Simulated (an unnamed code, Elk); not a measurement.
Ca by two all-electron programs

```xyz
2
Lattice="3.9800 0.0000 0.0000 -1.9900 3.4468 0.0000 0.0000 0.0000 6.5200" Properties=species:S:1:pos:R:3 pbc="T T T"
Ca    0.0000    2.2979    1.6300
Ca    1.9900    1.1489    4.8900
```

Atom numbers follow the list: Ca1, Ca2.

The cell is a measured one (Crystallography Open Database entry 9008489); the temperature and pressure of the measurement aren't taken into account, and nothing was relaxed. It was measured hot, at 723 K.

All numbers are computed: DFT, PBE, all-electron LAPW, scalar-relativistic (unnamed code); DFT, PBE, all-electron APW+lo, Dirac cores, scalar-relativistic bands (Elk 11.2.3 with local patches).

For LAPW: a Γ-centred 11×11×6 k mesh, Fermi–Dirac smearing of 0.08 eV, basis error target 0.5 meV/atom, no spin polarisation. Elk uses a Γ-centred 10×10×5 k mesh, Fermi–Dirac smearing of 0.0816 eV, R·Kmax = 8 on the mean sphere radius, lmax = 10; local orbitals for empty d or f shells were added to the species files.

Levels are in eV from the Fermi level of each run, named by the unnamed code's filling and matched by band index.

```tsv
quantity	unnamed code	Elk	difference
third level below zero at L (0.500, 0.000, 0.500)	-23.139	-23.143	-0.004
highest filled level at L (0.500, 0.000, 0.500)	-0.658	-0.668	-0.010
lowest empty level at L (0.500, 0.000, 0.500)	0.053	0.048	-0.005
third level below zero at A (0.000, 0.000, 0.500)	-23.122	-23.127	-0.005
highest filled level at A (0.000, 0.000, 0.500)	-2.990	-2.999	-0.009
lowest empty level at A (0.000, 0.000, 0.500)	1.354	1.347	-0.007
third level below zero at K (0.333, 0.333, 0.000)	-0.257	-0.265	-0.008
highest filled level at K (0.333, 0.333, 0.000)	-0.199	-0.205	-0.006
lowest empty level at K (0.333, 0.333, 0.000)	0.601	0.593	-0.008
```

Q: How closely do the listed levels (all under 8 eV) agree, and where least?

A: On average within 7 meV; the largest difference is 10 meV, for the highest filled level at L (0.500, 0.000, 0.500). Mesh, smearing or basis can differ between the runs, so the differences give a measure of numerical error and don't rank the programs.

Wall-clock times with 2 atoms in the input: unnamed code, 10 s on one thread (processor not recorded). Time covers all that its run computed. Some hosts were shared, so the times are rough. The unnamed code was a development build.
